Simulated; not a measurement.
## Hf$_{2}$Cu (I4/mmm)

Level of theory: DFT PBE, scalar-relativistic, plane waves, PAW.

Cutoff 420 eV; k points 18×18×18 on the computed 3-atom cell (Γ-centred); Gaussian smearing, width 0.10 eV; no spin polarisation.

The structure is relaxed at this level of theory with its symmetry kept. Whether it is the stable form of this composition wasn't checked.

It takes space group I4/mmm (No. 139, tetragonal). Conventional cell: a = 3.181 Å, b = 3.181 Å, c = 11.187 Å, α = 90.00°, β = 90.00°, γ = 90.00°. Around Hf (site symmetry 4mm) lie 4 Cu at 2.85 Å and 8 Hf at 3.07 to 3.18 Å. Cu (site symmetry 4/mmm) is surrounded by 8 Hf at 2.85 Å and 4 Cu at 3.18 Å.

```
Volume per atom                                                   : 18.87 Å³
Formation energy from the elements' standard states (uncorrected) : -0.161 eV/atom
Kohn–Sham band gap                                                : none (metal)
Density of states at the Fermi level                              : 1.37 states/eV per cell
Löwdin character within 0.5 eV of the Fermi level                 : Hf 5d 68 %, Hf 6s 7 %, unprojected 17 %
```

Spin-orbit coupling is left out, which matters for the bands of heavy elements.

Cost: 1 run of about 2.7 core-minutes, on Intel Xeon Platinum 8488C (Sapphire Rapids) (shared hosts).